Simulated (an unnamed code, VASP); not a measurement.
MgB2: VASP and the unnamed code over several settings

```
CELL_PARAMETERS angstrom
3.10543 0.00000 0.00000
-1.55272 2.68938 0.00000
0.00000 0.00000 3.54633
ATOMIC_POSITIONS crystal
Mg 0.00000 0.00000 0.00000
B 0.66667 0.33333 0.50000
B 0.33333 0.66667 0.50000
```

Single points on this cell with VASP 6.6.1 and the unnamed code. Each row is one pair of runs. Alike in all rows: spin: off; k mesh: 10 × 10 × 8; smearing: fermi-dirac, width 0.05 eV.

| level | VASP's potentials, cutoff | unnamed code's potentials, cutoff | gap on the k mesh at the Fermi level (eV), VASP | gap on the k mesh at the Fermi level (eV), the unnamed code | pressure (GPa), VASP | pressure (GPa), the unnamed code | largest component of the traceless stress (GPa), VASP | largest component of the traceless stress (GPa), the unnamed code |
| --- | --- | --- | --- | --- | --- | --- | --- | --- |
| r2SCAN | VASP PAW PBE potentials, release 64 (Mg, B), 520 eV | unnamed-code PAW, 500 eV | ? | none | ? | -5.0 | ? | 0.84 |
| PBE | VASP PAW PBE potentials, release 64 (Mg, B), 520 eV | unnamed-code PAW, 420 eV | none | none | -4.0 | -3.7 | 0.64 | 0.76 |
| LDA | VASP PAW LDA potentials, release 64 (Mg, B), 520 eV | unnamed-code PAW, 420 eV | none | none | -10.7 | -10.1 | 1.12 | 1.20 |

Task: Fill in what VASP gave in row 1.

Result: gap on the k mesh at the Fermi level (eV): none; pressure (GPa): -5.4; largest component of the traceless stress (GPa): 0.60.

A gap of «none» marks a metal or a gap that the smearing closes.

Caveats: the PAW data sets were made with another functional, which shifts forces and pressure a little (VASP); the PAW data sets come from PBE, with cores solved anew for the run's functional, which leaves a small shift of forces and pressure (unnamed code).

Wall times: LDA single point in the unnamed code, 0.81 s on 2 threads; PBE single point in the unnamed code, 1.1 s on 2 threads; r2SCAN single point in the unnamed code, 2.2 s on one thread. They ran on various Arm Neoverse and Intel Xeon processors. The hosts were shared, and the unnamed code was a development build.
